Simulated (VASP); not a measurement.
Set up this calculation in VASP 6.6.1, as the native input.

* Task: single point
* Functional: PBE
* Potentials or basis: VASP PAW PBE potentials, release 64 (Cr_pv)
* Cutoff: 520 eV
* k mesh: 24 × 24 × 24
* Occupations: gaussian, width 0.15 eV
* Spin: no spin polarisation
* Dipole correction: no
* Further INCAR settings: ALGO = Normal; EDIFF = 1e-06; NBANDS = 12

The structure of Cr lies in POSCAR:

```
Cr
1.0
   -0.7727515773      1.5455031545      1.5455031545
    1.5455031545     -0.7727515773      1.5455031545
    1.5455031545      1.5455031545     -0.7727515773
Cr
1
Direct
    0.0000000000      0.0000000000      0.0000000000
```

This isn't the form of Cr at room conditions, which is bcc.

These files were run (other wordings do the same):

INCAR

```
PREC     = Accurate       # precision mode
ENCUT    = 520            # plane-wave cutoff, eV
EDIFF    = 1E-6           # SCF threshold, eV
ISMEAR   = 0              # smearing method
SIGMA    = 0.15           # smearing width, eV
LREAL    = False          # projectors in reciprocal space
LASPH    = True           # aspherical terms in the spheres
NELM     = 100            # most SCF steps
ALGO     = Normal         # electronic algorithm
ISIF     = 2              # what is computed and relaxed
LWAVE    = False          # write WAVECAR
LCHARG   = False          # write CHGCAR
GGA      = PE             # functional
NBANDS   = 12             # bands
```

KPOINTS

```
Automatic mesh
0
Gamma
  24 24 24
```

Potentials or basis: VASP PAW PBE potentials, release 64 (Cr_pv).

Command:

```bash
$ cat potpaw_PBE.64/Cr_pv/POTCAR > POTCAR
$ mpirun -np 1 vasp_std > vasp.out
```

Results of the run:

| Property | Result |
| --- | --- |
| Pressure | 5.4 GPa |
| Band gap on the k mesh | none (metal or under the smearing width) |

Caveat: the run has no spin polarisation.

Wall time 36 s on 1 thread of Intel(R) Xeon(R) Platinum 8488C (Sapphire Rapids), on a shared host, peak memory 0.17 GiB.
